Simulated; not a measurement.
Write the native input for the program that does the following.

| Quantity | Value |
| --- | --- |
| Task | single point |
| Functional | PBEsol |
| Potentials or basis | built-in PAW |
| Cutoff | 420 eV (not typed: the program's choice for these potentials) |
| k mesh | 7 × 7 × 7 |
| Occupations | fermi-dirac, width 0.05 eV |
| Spin | collinear spin, ferromagnetic start |
| Starting moments | [2.5, 0.0, 0.0, 0.0, 0.0] μB |

Crystal: KNiF3.

```
CELL_PARAMETERS angstrom
4.00000 0.00000 0.00000
0.00000 4.00000 0.00000
0.00000 0.00000 4.00000
ATOMIC_POSITIONS crystal
Ni 0.50000 0.50000 0.50000
K 0.00000 0.00000 0.00000
F 0.50000 0.00000 0.50000
F 0.00000 0.50000 0.50000
F 0.50000 0.50000 0.00000
```

One way to write it, as run:

input.yaml

```yaml
crystal:
  lattice:
    - [4.0, 0.0, 0.0]
    - [0.0, 4.0, 0.0]
    - [0.0, 0.0, 4.0]
  atoms:
    - { symbol: Ni, position: [0.5, 0.5, 0.5], spin: 2.5 }
    - { symbol: K, position: [0.0, 0.0, 0.0] }
    - { symbol: F, position: [0.5, 0.0, 0.5] }
    - { symbol: F, position: [0.0, 0.5, 0.5] }
    - { symbol: F, position: [0.5, 0.5, 0.0] }
hamiltonian:
  xc: pbesol
  pseudopotentials: { kind: paw }
magnetization:
  spin_polarized: true
kpoints:
  mp_grid: { grid: [7, 7, 7] }
scf:
  occupations: { method: fermi_dirac, width: 0.05 }
output:
  forces: true
  stress: true
  eigenvalues: true
```

Potentials or basis: built-in PAW.

The run is started by

```bash
$ dft run input.yaml --threads 2 --pin off --max-ram 5632MiB --backend cpu --events-out ev --progress --plain --runs-dir out
```

It gave:

The pressure is 0.1 GPa, the band gap on the k mesh is 0.55 eV, indirect (least direct gap 0.84 eV) and the net moment is 2.00 μB per cell. The absolute moment is 2.03 μB per cell and the site moments are Ni +1.67; K -0.00; F +0.09 μB.

Caveat: odd divisions of the mesh miss points on the zone boundary, where band edges often lie, so the gap on the mesh can be too wide; the pressure holds a Pulay correction of +0.6 GPa for the finite cutoff; a cell with one magnetic atom can't hold antiferromagnetic order, which such compounds often take; the PAW data sets come from PBE, with cores solved anew for the run's functional, which leaves a small shift of forces and pressure.

Run time: 21 s on 2 threads of Arm Neoverse V1 (shared host), peak memory 0.48 GiB.
